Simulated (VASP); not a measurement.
B2Ru:

```
CELL_PARAMETERS angstrom
2.86500 0.00000 0.00000
0.00000 4.64500 0.00000
0.00000 0.00000 4.04500
ATOMIC_POSITIONS crystal
B 0.00000 0.80900 0.36100
B 0.00000 0.19100 0.36100
B 0.50000 0.30900 0.63900
B 0.50000 0.69100 0.63900
Ru 0.00000 0.00000 0.84920
Ru 0.50000 0.50000 0.15080
```

```yaml
Program: VASP 6.6.1
Task: relaxation of cell and atoms
Functional: PBEsol
Potentials_or_basis: VASP PAW PBE potentials, release 64 (B, Ru_pv)
Cutoff: 600 eV
k_mesh: 14 × 8 × 10
Occupations: methfessel-paxton, width 0.1 eV
Spin: no spin polarisation
```

At the start: pressure -4.6 GPa; volume 8.97 Å³/atom.

Q: Where does the relaxation end?

A: Over 10 steps the energy falls by 6.0 meV/atom and the volume is 8.85 Å³/atom (-1.4 %); space group Pmmn (No. 59, to 0.05 Å).

The path:
```tsv
step	energy change (eV)	largest force (eV/Å)	pressure (GPa)	volume (Å³)
1	0.0000	0.5042	-4.56	53.83
2	0.0044	0.6493	8.32	51.86
3	-0.0301	0.2040	1.36	52.87
4	-0.0338	0.0529	-0.79	53.16
5	-0.0348	0.0362	-0.15	53.07
6	-0.0360	0.0167	0.04	53.05
7	-0.0362	0.0107	0.12	53.04
8	-0.0362	0.0110	0.12	53.04
9	-0.0363	0.0121	-0.19	53.09
10	-0.0363	0.0087	-0.08	53.08
```

Final structure:
```
CELL_PARAMETERS angstrom
2.85074 0.00000 0.00000
0.00000 4.62711 0.00000
0.00000 0.00000 4.02401
ATOMIC_POSITIONS crystal
B 0.00000 0.80387 0.36240
B 0.00000 0.19613 0.36240
B 0.50000 0.30387 0.63760
B 0.50000 0.69613 0.63760
Ru 0.00000 0.00000 0.84881
Ru 0.50000 0.50000 0.15119
```

Caveat: the PAW data sets were made with another functional, which shifts forces and pressure a little.

Timing: the PBEsol cell relaxation behind this (6 atoms in its input) took 4.9 min of wall time on 2 MPI ranks of Intel Xeon 6975P-C (Granite Rapids). Command: `mpirun -np 2 vasp_std > vasp.out`. The host was shared, so the time is rough.
